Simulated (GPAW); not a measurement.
# WSeS in GPAW: settings compared

The runs below take WSeS through dielectric tensor, with LDA, PBEsol.

Everything below comes from runs of GPAW 26.7.0. Logs are shortened: lines on timing, memory, paths and dates and some standing lists are left out, and cuts for length are marked. The log counts tension as positive stress, the text compression.

### 1 Starting point

The cell holds a slab with vacuum, 6 atoms: a = 3.248 Å, b = 3.248 Å, c = 22.773 Å, α = 90.00°, β = 90.00°, γ = 120.00°.

### 2 Dielectric tensor, LDA

File run.py:

```python
import numpy as np
from ase import Atoms
from ase.dft.bandgap import bandgap
from ase.io import write
from gpaw import GPAW, PW
from gpaw.response.df import DielectricFunction

atoms = Atoms(['W', 'W', 'Se', 'Se', 'S', 'S'],
              cell=[[3.2478306547, 0.0, 0.0],
                    [-1.6239153274, 2.8127038542, 0.0],
                    [0.0, 0.0, 22.77338267]],
              scaled_positions=[[0.3333333333, 0.6666666667, 0.4513228],
                                [0.0, 0.0, 0.15054715],
                                [0.0, 0.0, 0.37720394],
                                [0.0, 0.0, 0.52538137],
                                [0.3333333333, 0.6666666667, 0.21810246],
                                [0.3333333333, 0.6666666667, 0.08304627]],
              pbc=True)

calc = GPAW(mode=PW(450),
            xc='LDA',
            kpts={'size': (8, 8, 1), 'gamma': True},
            occupations={'name': 'fermi-dirac', 'width': 0.001},
            nbands=46,
            convergence={'density': 1e-06},
            maxiter=150,
            txt='gpaw.txt')
atoms.calc = calc
energy = atoms.get_potential_energy()
calc.write('gs.gpw')
write('result.traj', atoms)
print(f'Energy: {energy:.6f} eV')
print('Fermi level:', round(calc.get_fermi_level(), 4), 'eV')
print(f'Gap: {bandgap(calc)[0]:.4f} eV, direct: {bandgap(calc, direct=True)[0]:.4f} eV')

for size in [(12, 12, 2), (17, 17, 2)]:
    name = 'x'.join(str(n) for n in size)
    dense = calc.fixed_density(kpts={'size': size, 'gamma': True},
                               nbands=80, convergence={'bands': 74, 'eigenstates': 1e-7},
                               update_fermi_level=True, txt=f'dense-{name}.txt')
    dense.write(f'{name}.gpw', mode='all')
    df = DielectricFunction(f'{name}.gpw', frequencies=np.array([0.0]), hilbert=False, eta=0.001,
                            ecut=80, nbands=74, intraband=False, txt=f'df-{name}.txt')
    for xc in ['RPA', 'LR0.2', 'LR0.3']:
        for direction in ['x', 'y', 'z', [0, 1, 1], [1, 0, 1], [1, 1, 0]]:
            e0, e = df.get_macroscopic_dielectric_constant(xc=xc, direction=direction)
            print(f'{name} {xc} {direction}: {e0:.4f} without, {e:.4f} with local fields')
```

Potentials or basis: the program's PAW data sets (release 1.2.1) made for this functional, pw.

The run is started by

```sh
$ OMP_NUM_THREADS=1 python run.py
```

gpaw.txt:

```text
__  _  _
 | _ |_)|_||  |
 |__||  | ||/\| - 26.7.0

Input parameters:
  mode=PW(ecut=450.00000000000006),
  convergence={'density': 1e-06},
  kpts=MonkhorstPack(size=(8, 8, 1), gamma=True),
  maxiter=150,
  nbands=46,
  occupations=Occupations(name='fermi-dirac', width=0.001),
  xc=XC(name='LDA')

Diagonalizing LCAO Hamiltonian
Converting LCAO to pw mode

       Se
         W

       Se

         S

       W
         S

Atoms  # Å, Bohr magnetons
|   | symbol |         x |        y |         z |    initial magnetic moments |
|---|--------|-----------|----------|-----------|-----------------------------|
| 0 |      W | -0.000000 | 1.875136 | 10.278147 | ( 0.0000,  0.0000,  0.0000) |
| 1 |      W |  0.000000 | 0.000000 |  3.428468 | ( 0.0000,  0.0000,  0.0000) |
| 2 |     Se |  0.000000 | 0.000000 |  8.590210 | ( 0.0000,  0.0000,  0.0000) |
| 3 |     Se |  0.000000 | 0.000000 | 11.964711 | ( 0.0000,  0.0000,  0.0000) |
| 4 |      S | -0.000000 | 1.875136 |  4.966931 | ( 0.0000,  0.0000,  0.0000) |
| 5 |      S | -0.000000 | 1.875136 |  1.891244 | ( 0.0000,  0.0000,  0.0000) |

Unit cell  # Å
| periodic |         x |        y |         z |   lengths |     angles |
|----------|-----------|----------|-----------|-----------|------------|
|      yes |  3.247831 | 0.000000 |  0.000000 |  3.247831 |  90.000000 |
|      yes | -1.623915 | 2.812704 |  0.000000 |  3.247831 |  90.000000 |
|      yes |  0.000000 | 0.000000 | 22.773383 | 22.773383 | 120.000000 |

Number of symmetries: 6
Symmetry operations  # r_c * U_cc + t_c -> r_c
|   | kind |            matrix            |
|---|------|------------------------------|
| 0 |  σ   |  1, 1, 0,  0,-1, 0,  0, 0, 1 |
| 1 |  E   |  1, 0, 0,  0, 1, 0,  0, 0, 1 |
| 2 |  C3  |  0, 1, 0, -1,-1, 0,  0, 0, 1 |
| 3 |  σ   |  0,-1, 0, -1, 0, 0,  0, 0, 1 |
| 4 |  σ   | -1, 0, 0,  1, 1, 0,  0, 0, 1 |
| 5 |  C3  | -1,-1, 0,  1, 0, 0,  0, 0, 1 |

BZ-sampling:
  Number of BZ points: 64
  Number of IBZ points: 10

  Monkhorst-Pack size: [8, 8, 1]
  Monkhorst-Pack shift: [0.0625, 0.0625, 0.0]

K-points  # in reciprocal-cell coordinates
|   |                                coordinates |     weight |
|---|--------------------------------------------|------------|
| 0 | (  0.00000000,   0.00000000,   0.00000000) | 0.01562500 |
| 1 | (  0.12500000,   0.00000000,   0.00000000) | 0.09375000 |
| 2 | (  0.25000000,  -0.12500000,   0.00000000) | 0.09375000 |
| 3 | (  0.25000000,   0.00000000,   0.00000000) | 0.09375000 |
| 4 | (  0.37500000,  -0.12500000,   0.00000000) | 0.18750000 |
| 5 | (  0.37500000,   0.00000000,   0.00000000) | 0.09375000 |
| 6 | (  0.37500000,   0.37500000,   0.00000000) | 0.09375000 |
| 7 | (  0.50000000,   0.25000000,   0.00000000) | 0.09375000 |
| 8 | (  0.50000000,   0.37500000,   0.00000000) | 0.18750000 |
| 9 | (  0.50000000,   0.50000000,   0.00000000) | 0.04687500 |

Plane wave coefficients: 4567
Cutoff: 450.00000000000006 eV

Spin-components: 1 (collinear spins)
Bands:           46
Projectors:      32
Spin-degeneracy: 2
Datatype:        complex128

Parallelization:
  kpt:    1
  domain: 1
  band:   1

Density:
  Valence electrons: 52.0
  Components: 1
  Grid points: [ 16  16 112]
  Charge: 0.0  # |e|

Potential:
  Grid points: [ 16  16 112]

species:
  W:
    name:    Tungsten
    Z:       74.0
    valence: 14
    core:    60
    charge:  0.0  # [|e|]
    compensation charges:
      type: gauss
      rc: 0.40  # [Å]
      lmax: 2
    cutoffs:
      filter: 2.36  # [Å]
      core: 3.02  # [Å]
    projectors
    | kind |    occ | energy [eV] | rcut [Å] |
    |------|--------|-------------|----------|
    |   5s |  2.000 |     -79.053 |    1.344 |
    |   6s |  2.000 |      -5.886 |    1.344 |
    |   5p |  6.000 |     -43.417 |    1.355 |
    |   6p |  0.000 |      -1.469 |    1.355 |
    |   5d |  4.000 |      -4.693 |    1.228 |
    |    d |        |      22.518 |    1.228 |

    Using partial waves for W as LCAO basis

  Se:
    name:    Selenium
    Z:       34.0
    valence: 6
    core:    28
    charge:  0.0  # [|e|]
    compensation charges:
      type: gauss
      rc: 0.27  # [Å]
      lmax: 2
    cutoffs:
      filter: 1.77  # [Å]
      core: 2.67  # [Å]
    projectors
    | kind |    occ | energy [eV] | rcut [Å] |
    |------|--------|-------------|----------|
    |   4s |  2.000 |     -17.472 |    0.847 |
    |   4p |  4.000 |      -6.656 |    1.005 |
    |    s |        |       9.739 |    0.847 |
    |    p |        |      20.555 |    1.005 |
    |    d |        |       0.000 |    0.847 |

    Using partial waves for Se as LCAO basis

  S:
    name:    Sulfur
    Z:       16.0
    valence: 6
    core:    10
    charge:  0.0  # [|e|]
    compensation charges:
      type: gauss
      rc: 0.24  # [Å]
      lmax: 2
    cutoffs:
      filter: 1.77  # [Å]
      core: 1.66  # [Å]
    projectors
    | kind |    occ | energy [eV] | rcut [Å] |
    |------|--------|-------------|----------|
    |   3s |  2.000 |     -17.278 |    0.974 |
    |   3p |  4.000 |      -7.106 |    0.979 |
    |    s |        |       9.933 |    0.974 |
    |    p |        |      20.105 |    0.979 |
    |    d |        |       0.000 |    0.900 |

    Using partial waves for S as LCAO basis

Reference energy: -1030715.727595  # eV

eigensolver:
  PPCG
  Converge bands: occupied
  niter=2

density mixing:
  MSR1-Mixer
  Pratt-step length: 0.05
  Maximum mixing coefficient: 0.75
  Old densities: 10
  SVD Regularization: 0.005
  Good broyden scale: 1.0
  Trust region scale: 1.0
  Backstep threshold: 4.0
  History deletion threshold: 6.0
  Fourier metric: weight=20.0, sigma=0.015

occupation numbers:
  Fermi-Dirac:
    width: 0.0010  # eV

poisson solver:
  ecut: 3600.0000000000005  # eV

xc functional:
  name: None

convergence criteria:
- Maximum integral of absolute [dens]ity change: 1e-06 electrons / valence electron
- Maximum [total energy] change in last 3 cyles: 0.0005 eV / valence electron
- Maximum integral of absolute [eigenst]ate change: 4e-08 eV^2 / valence electron
maximum number of iterations: 150

SCF iterations
|iter     | |      energy | eigst |  dens |
|---------|-|-------------|-------|-------|
|iter:   1| |  -48.036544 | +0.25 |       |
|iter:   2| |  -48.152921 | -1.44 | -1.22 |
|iter:   3| |  -49.340391 | -1.05 | -1.24 |
|iter:   4| |  -47.638481 | -1.26 | -1.16 |
|iter:   5| |  -47.607358 | -2.57 | -1.66 |
|iter:   6| |  -47.663730 | -2.66 | -1.87 |
|iter:   7| |  -47.594294 | -2.85 | -1.86 |
|iter:   8| |  -47.573097 | -3.41 | -2.13 |
|iter:   9| |  -47.572936c| -4.58 | -2.84 |
|iter:  10| |  -47.572967c| -5.28 | -3.38 |
|iter:  11| |  -47.572951c| -6.01 | -3.74 |
|iter:  12| |  -47.572950c| -6.54 | -4.15 |
|iter:  13| |  -47.572950c| -7.16 | -4.84 |
|iter:  14| |  -47.572950c| -7.51c| -5.42 |
|iter:  15| |  -47.572950c| -7.80c| -5.92 |
|iter:  16| |  -47.572950c| -7.96c| -6.28c|

Converged in 16 steps
Energy contributions relative to reference atoms: (reference = -1030715.727595)

Energy contributions:
  Kinetic:          28.835073
  Coulomb:         -32.543920
  Zero:             -0.124411
  External:          0.000000
  Xc:              -43.739692
  Entropy:          -0.000000
  Spinorbit:         0.000000
  ----------------------------
  Free energy:     -47.572950
  Extrapolated:    -47.572950

dipole moment: (-24.606371, -27.464260, -0.475117)  # |e|*Ang

Fermi level: 3.009
Eigenvalues  # (at kpt = [0.000, 0.000, 0.000])
| band index |      eig [eV] | occ [0-2] |
|------------|---------------|-----------|
|          0 |       -72.375 |     2.000 |
|        ... |               |           |
|         18 |        -0.320 |     2.000 |
|         19 |        -0.114 |     2.000 |
|         20 |        -0.114 |     2.000 |
|         21 |         0.076 |     2.000 |
|         22 |         1.053 |     2.000 |
|         23 |         1.053 |     2.000 |
|         24 |         1.500 |     2.000 |
|         25 |         1.924 |     2.000 |
|         26 |         4.200 |     0.000 |
|         27 |         4.200 |     0.000 |
|         28 |         4.470 |     0.000 |
|         29 |         4.470 |     0.000 |
|         30 |         5.254 |     0.000 |
|         31 |         5.254 |     0.000 |
|         32 |         5.407 |     0.000 |
|         33 |         5.407 |     0.000 |
|        ... |               |           |
|         45 |        12.449 |     0.000 |

Gap: 1.229 eV
Transition (v -> c):
  (s=0, k=6, n=25, [0.38, 0.38, 0.00]) -> (s=0, k=6, n=26, [0.38, 0.38, 0.00])
No difference between direct/indirect transitions
# Writing to gs.gpw (mode='')
```

It took 17 min on 1 thread of Arm Neoverse V2, shared host; peak memory 1.2 GiB.

Results:

| Quantity | Value |
| --- | --- |
| Free energy | -47.5729 eV |
| Band gap on the k mesh | 1.23 eV, direct |
| Electronic dielectric tensor (diagonal) | 7.80, 7.80, 1.81 |

Electronic dielectric tensor:
```
7.80 0.00 0.00
0.00 7.80 0.00
0.00 0.00 1.81
```

Caveat: the long-wavelength limit can be off by several per cent where d states take part; spin-orbit coupling is left out, which moves the levels of the heavy elements. A hybrid or GW would open this gap; LDA tends to underestimate it.

### 3 Dielectric tensor, PBEsol

run.py: that of step 2 with these lines changed.

```diff
@@ -4,4 +4,6 @@
 from ase.io import write
-from gpaw import GPAW, PW
+from gpaw import GPAW, PW, setup_paths
 from gpaw.response.df import DielectricFunction
+
+setup_paths.insert(0, '.')
 
@@ -20,3 +22,3 @@
 calc = GPAW(mode=PW(450),
-            xc='LDA',
+            xc='PBEsol',
             kpts={'size': (8, 8, 1), 'gamma': True},
@@ -43,3 +45,3 @@
                             ecut=80, nbands=74, intraband=False, txt=f'df-{name}.txt')
-    for xc in ['RPA', 'LR0.2', 'LR0.3']:
+    for xc in ['RPA', 'ALDA', 'Bootstrap']:
         for direction in ['x', 'y', 'z', [0, 1, 1], [1, 0, 1], [1, 1, 0]]:
```

Potentials or basis: PAW data sets generated in the run's folder for this functional, pw.

The run is started by

```sh
$ gpaw-setup -f PBEsol S Se W
$ OMP_NUM_THREADS=1 python run.py
```

gpaw.txt:

```text
__  _  _
 | _ |_)|_||  |
 |__||  | ||/\| - 26.7.0

Input parameters:
  mode=PW(ecut=450.00000000000006),
  convergence={'density': 1e-06},
  kpts=MonkhorstPack(size=(8, 8, 1), gamma=True),
  maxiter=150,
  nbands=46,
  occupations=Occupations(name='fermi-dirac', width=0.001),
  xc=XC(name='PBEsol')

Diagonalizing LCAO Hamiltonian
Converting LCAO to pw mode

       Se
         W

       Se

         S

       W
         S

Atoms  # Å, Bohr magnetons
|   | symbol |         x |        y |         z |    initial magnetic moments |
[... 181 lines left out ...]
|---------|-|-------------|-------|-------|
|iter:   1| |  -45.973517 | +0.25 |       |
|iter:   2| |  -46.098726 | -1.46 | -1.22 |
|iter:   3| |  -47.169069 | -1.09 | -1.24 |
|iter:   4| |  -45.642278 | -1.33 | -1.18 |
|iter:   5| |  -45.622415 | -2.51 | -1.67 |
|iter:   6| |  -45.650517 | -2.62 | -1.85 |
|iter:   7| |  -45.600974 | -2.81 | -1.88 |
|iter:   8| |  -45.575858 | -3.33 | -2.08 |
|iter:   9| |  -45.575818c| -4.55 | -2.86 |
|iter:  10| |  -45.575845c| -5.16 | -3.28 |
|iter:  11| |  -45.575756c| -5.68 | -3.35 |
|iter:  12| |  -45.575756c| -6.47 | -4.20 |
|iter:  13| |  -45.575756c| -7.06 | -4.80 |
|iter:  14| |  -45.575756c| -7.52c| -5.39 |
|iter:  15| |  -45.575756c| -7.79c| -5.87 |
|iter:  16| |  -45.575756c| -7.96c| -6.47c|

Converged in 16 steps
Energy contributions relative to reference atoms: (reference = -1031082.604217)

Energy contributions:
  Kinetic:          28.639956
  Coulomb:         -32.481844
  Zero:             -0.076733
  External:          0.000000
  Xc:              -41.657135
  Entropy:          -0.000000
  Spinorbit:         0.000000
  ----------------------------
  Free energy:     -45.575756
  Extrapolated:    -45.575756

dipole moment: (-24.594629, -27.400291, -0.457341)  # |e|*Ang

Fermi level: 3.135
Eigenvalues  # (at kpt = [0.000, 0.000, 0.000])
| band index |      eig [eV] | occ [0-2] |
|------------|---------------|-----------|
|          0 |       -72.193 |     2.000 |
|        ... |               |           |
|         18 |        -0.137 |     2.000 |
|         19 |         0.079 |     2.000 |
|         20 |         0.079 |     2.000 |
|         21 |         0.255 |     2.000 |
|         22 |         1.257 |     2.000 |
|         23 |         1.257 |     2.000 |
[... 8 lines left out ...]
|         32 |         5.621 |     0.000 |
|         33 |         5.621 |     0.000 |
|        ... |               |           |
|         45 |        12.543 |     0.000 |

Gap: 1.229 eV
Transition (v -> c):
  (s=0, k=6, n=25, [0.38, 0.38, 0.00]) -> (s=0, k=6, n=26, [0.38, 0.38, 0.00])
No difference between direct/indirect transitions
# Writing to gs.gpw (mode='')
```

Wall time 25 min (1 thread of Arm Neoverse V2, shared host); peak memory 4.2 GiB.

What came out:

- Free energy: -45.5758 eV
- Band gap on the k mesh: 1.23 eV, direct
- Electronic dielectric tensor (diagonal): 7.71, 7.71, 1.80

Electronic dielectric tensor:
```
7.71 0.00 0.00
0.00 7.71 0.00
0.00 0.00 1.80
```

Caveat: the long-wavelength limit can be off by several per cent where d states take part; spin-orbit coupling is left out, which moves the levels of the heavy elements. As with any semilocal functional, this PBEsol gap is likely too small.
